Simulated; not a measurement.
Space group Pm-3m (No. 221). a = 4.005 Å, b = 4.005 Å, c = 4.005 Å, α = 90.00°, β = 90.00°, γ = 90.00°
| atom | site | symmetry | x | y | z |
| --- | --- | --- | --- | --- | --- |
| Sc | 1a | m-3m | 0.0000 | 0.0000 | 0.0000 |
| Pt | 3c | 4/mm.m | 0.0000 | 0.5000 | 0.5000 |

Equation of state of this ScPt3 structure (not necessarily the ground state), with shape and atoms relaxed at each volume where symmetry leaves them free. It has no gap at any of these volumes. Computed with an electronic-structure code, DFT PBE, scalar-relativistic, plane waves, PAW.

Settings: cutoff 420 eV, Γ-centred mesh 10×10×10 on the computed 4-atom cell, Gaussian smearing of 0.10 eV; no spin polarisation.

| V (Å³/atom) | E − E(largest V) (meV/atom) | P (GPa) |
| --- | --- | --- |
| 14.131 | 103.75 | 35.37 |
| 14.613 | 15.11 | 23.99 |
| 15.095 | -42.25 | 14.49 |
| 15.576 | -73.47 | 6.58 |
| 16.058 | -82.89 | -0.01 |
| 16.540 | -74.20 | -5.48 |
| 17.021 | -50.51 | -10.02 |
| 17.664 | 0.00 | -14.89 |

Question: Fit a third-order Birch–Murnaghan equation to E(V).

Answer: V0 = 16.05 Å³/atom, B0 = 200 GPa, B0' = 5.1.

Spin-orbit coupling is left out, which matters for the bands of heavy elements.

Cost: 8 runs of about 1.5 core-minutes in all, on Arm Neoverse V1 (shared hosts).